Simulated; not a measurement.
Set up this calculation, as the native input.

```
Task                : single point
Functional          : PBE
Potentials or basis : built-in PAW
Cutoff              : 420 eV (not typed: the program's choice for these potentials)
k mesh              : 7 × 7 × 7
Occupations         : fermi-dirac, width 0.05 eV
Spin                : no spin polarisation
```

GdMg:

```xyz
2
Lattice="3.8240 0.0000 0.0000 0.0000 3.8240 0.0000 0.0000 0.0000 3.8240" Properties=species:S:1:pos:R:3 pbc="T T T"
Gd    0.0000    0.0000    0.0000
Mg    1.9120    1.9120    1.9120
```

One way to write it, as run:

input.yaml

```yaml
crystal:
  lattice:
    - [3.824, 0.0, 0.0]
    - [0.0, 3.824, 0.0]
    - [0.0, 0.0, 3.824]
  atoms:
    - { symbol: Gd, position: [0.0, 0.0, 0.0] }
    - { symbol: Mg, position: [0.5, 0.5, 0.5] }
hamiltonian:
  xc: pbe
  pseudopotentials: { kind: paw }
kpoints:
  mp_grid: { grid: [7, 7, 7] }
scf:
  occupations: { method: fermi_dirac, width: 0.05 }
output:
  forces: true
  stress: true
  eigenvalues: true
```

Potentials or basis: built-in PAW.

The run is started by

```bash
$ dft run input.yaml --threads 2 --pin off --max-ram 5632MiB --backend cpu --events-out ev --progress --plain --runs-dir out
```

It gave:

The pressure is 1.0 GPa and the band gap on the k mesh is none (metal or under the smearing width).

Caveat: without U or exact exchange the f levels are misplaced, which can close gaps and shift moments and volumes.

Run time: 1.1 s on 2 threads of Arm Neoverse V2 (shared host), peak memory 0.31 GiB.
